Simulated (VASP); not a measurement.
**HoS under changes of volume**

One of the cells (20.810 Å³/atom); the others are scaled copies at fixed shape and fractional positions:

```
CELL_PARAMETERS angstrom
0.00000 2.75060 2.75060
2.75060 0.00000 2.75060
2.75060 2.75060 0.00000
ATOMIC_POSITIONS crystal
Ho 0.00000 0.00000 0.00000
S 0.50000 0.50000 0.50000
```

| Property | Result |
| --- | --- |
| Program | VASP 6.6.1 |
| Functional | PBE |
| Potentials or basis | VASP PAW PBE potentials, release 64 (Ho, S) |
| Cutoff | 520 eV |
| k mesh | 8 × 8 × 8 |
| Occupations | fermi-dirac, width 0.05 eV |
| Spin | collinear spin, ferromagnetic start |
| Starting moments | [4.0, 0.0] μB |

```csv
volume (Å³/atom),energy over the lowest point (meV/atom),pressure (GPa)
19.178,82.86,11.8
19.586,56.15,9.4
19.994,35.31,7.2
20.810,9.02,3.5
21.218,?,?
21.627,0.00,0.4
```

Q: What does the run at 21.218 Å³/atom give?

A: Energy over the lowest point 2.57 meV/atom; pressure 1.9 GPa.

Worked out: A Birch-Murnaghan fit of order 3 (a polynomial in V^(-2/3)) to the other rows has its minimum at 21.71 Å³/atom, just outside them, with B0 = V·E''(V) = 72 GPa and B' = 4.4. It gives 2.57 meV/atom at 21.218 Å³/atom, against the run's 2.57, and -dE/dV = 1.7 GPa, against 1.9.

Energies are extrapolated to zero smearing.

Caveats: the magnetic or orbital state may not be the lowest; without U or exact exchange the f levels are misplaced, which can close gaps and shift moments and volumes.

Run times: 6 timed runs behind this (PBE equation of state; inputs of 2 atoms) needed 93 s to 2.1 min of wall time each (median 1.9 min), on one MPI rank of Intel Xeon Platinum 8488C (Sapphire Rapids). Launch command: `mpirun -np 1 vasp_std > vasp.out`. The hosts were shared with other jobs, which can slow a run.
